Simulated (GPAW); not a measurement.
CdSe: relaxation of cell and atoms with PBE

CdSe:

```
CELL_PARAMETERS angstrom
0.00000 3.07027 3.07027
3.07027 0.00000 3.07027
3.07027 3.07027 0.00000
ATOMIC_POSITIONS crystal
Cd 0.00000 0.00000 0.00000
Se 0.25000 0.25000 0.25000
```

Measurements of this composition are mostly on another form, of space group No. 186.

* Program: GPAW 26.7.0
* Task: relaxation of cell and atoms
* Functional: PBE
* Potentials or basis: GPAW PAW data sets (gpaw-data 1.2.1)
* Cutoff: 600 eV
* Basis: pw
* k mesh: 8 × 8 × 8
* Occupations: fermi-dirac, width 0.05 eV
* Spin: no spin polarisation
* Maxiter: 150
* Optimizer: BFGS
* Fmax: 0.02 eV/Å
* Max steps: 40
* Convergence: density=1e-05 forces=0.0001

```json
{"Relaxed volume": "29.58 Å³/atom", "Relaxed cell": "a = 4.374 Å, b = 4.374 Å, c = 4.374 Å, α = 60.00°, β = 60.00°, γ = 60.00°", "Space group after relaxing (to 0.05 Å)": "F-43m (No. 216)", "Energy gained by relaxing": "2.2 meV/atom", "Ionic steps": "3", "Pressure after relaxing": "0.0 GPa", "Band gap on the k mesh": "0.50 eV, direct"}
```

Step by step:
```csv
step,energy change (eV),largest force (eV/Å),pressure (GPa),volume (Å³)
1,0.0000,0.0000,1.07,57.88
2,-0.0015,0.0000,0.87,58.13
3,-0.0044,0.0000,0.02,59.17
```

Final structure:
```xyz
2
Lattice="0.0000 3.0928 3.0928 3.0928 0.0000 3.0928 3.0928 3.0928 0.0000" Properties=species:S:1:pos:R:3 pbc="T T T"
Cd    0.0000    0.0000    0.0000
Se    1.5464    1.5464    1.5464
```

Levels at points of the mesh, in eV from the valence-band top:
| k point | band 6 | band 7 | band 8 | band 9 | band 10 | band 11 | band 12 | band 13 |
| --- | --- | --- | --- | --- | --- | --- | --- | --- |
| (0.00, 0.00, 0.00) | -7.41 | 0.00 | 0.00 | 0.00 | 0.50 | 5.91 | 5.91 | 5.91 |
| (0.50, 0.50, 0.00) | -7.09 | -3.86 | -1.70 | -1.70 | 3.23 | 3.71 | 8.86 | 9.90 |
| (0.50, 0.50, 0.50) | -7.15 | -4.11 | -0.69 | -0.69 | 2.32 | 6.42 | 6.42 | 7.25 |

Wall time 45 s on 1 thread of Arm Neoverse V1, on a shared host, peak memory 0.2 GiB.

Caveat: the real-space grid changes only in steps as the cell moves. A hybrid or GW would open this gap; PBE tends to underestimate it.
